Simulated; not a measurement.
**BeCo under changes of volume**

One of the cells (8.849 Å³/atom); the others are scaled copies at fixed shape and fractional positions:

```
Co Be
1.0
     2.60600    0.00000    0.00000
     0.00000    2.60600    0.00000
     0.00000    0.00000    2.60600
Co Be
1 1
Direct
  0.50000 0.50000 0.50000
  0.00000 0.00000 0.00000
```

```yaml
Program: an electronic-structure code
Functional: PBEsol
Potentials_or_basis: built-in PAW
Cutoff: "420 eV (not typed: the program's choice for these potentials)"
k_mesh: 10 × 10 × 10
Occupations: fermi-dirac, width 0.05 eV
Spin: collinear spin, ferromagnetic start
Starting_moments: "[2.0, 0.0] μB"
```

```csv
volume (Å³/atom),energy over the lowest point (meV/atom),pressure (GPa),moment (μB per cell)
8.318,?,?,?
8.495,0.00,-1.1,0.40
8.672,3.55,-5.2,0.42
8.849,11.40,-8.9,0.45
9.026,23.12,-12.2,0.47
9.203,38.28,-15.1,0.49
9.380,56.55,-17.8,0.50
```

Question: What does the run at 8.318 Å³/atom give?

Answer: Energy over the lowest point 1.23 meV/atom; pressure 3.4 GPa; moment 0.37 μB per cell.

Worked out: A Birch-Murnaghan fit of order 3 (a polynomial in V^(-2/3)) to the other rows has its minimum at 8.45 Å³/atom, just outside them, with B0 = V·E''(V) = 213 GPa and B' = 4.3. It gives 1.26 meV/atom at 8.318 Å³/atom, against the run's 1.23, and -dE/dV = 3.5 GPa, against 3.4. A straight line through the other rows of the moment, of slope 0.118 μB per Å³/atom, extrapolates to 0.38 μB, against the run's 0.37.

Energies are extrapolated to zero smearing.

Caveats: the PAW data sets come from PBE, with cores solved anew for the run's functional, which leaves a small shift of forces and pressure.

Run times: 7 timed runs behind this (PBEsol single point; inputs of 2 atoms) took 1.7 to 2 s of wall time each (median 1.8 s), on 2 threads of Arm Neoverse V2. Launch command: `dft run input.yaml --threads 2 --pin off --max-ram 5632MiB --backend cpu --events-out ev --progress --plain --runs-dir out`. The hosts were shared, and the program was a development build.
